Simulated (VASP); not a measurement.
# Transport in the constant relaxation-time approximation in VASP: time against cutoff ENCUT (eV)

VASP 6.6.1. In each row only this setting changes. Both runs of a row used the same kind of processor and as many cores (4) on a shared host; rows can differ in both.

| Material | Functional | Atoms | Cutoff ENCUT (eV), loosest | Time (s) | Cutoff ENCUT (eV), tightest | Time (s) | Ratio |
|---|---|---|---|---|---|---|---|
| Fe (Im-3m) | LDA | 1 | 300 | 15 | 440 | 33 | 2.1 |
| Cr (Im-3m) | PBE | 1 | 300 | 20 | 430 | 39 | 2.0 |
| Pd (Fm-3m) | LDA | 1 | 300 | 42 | 400 | 55 | 1.3 |
| Sn (I4_1/amd) | PBE | 2 | 300 | 54 | 390 | 76 | 1.4 |
| NiSi₂ (Fm-3m) | PBE | 3 | 300 | 38 | 440 | 85 | 2.3 |
| CoO (Fm-3m) | LDA | 2 | 320 | 30 | 640 | 86 | 2.9 |
| Rh (Fm-3m) | LDA | 1 | 300 | 55 | 400 | 119 | 2.2 |
| HfN (Fm-3m) | PBEsol | 2 | 320 | 59 | 640 | 120 | 2.1 |
| FeO (Fm-3m) | PBEsol | 2 | 320 | 52 | 640 | 168 | 3.3 |

The tightest run takes 1.3 to 3.3 times as long as the loosest, 2.1 times in the median. These times include fixed costs, such as the start and steps that the setting doesn't touch.
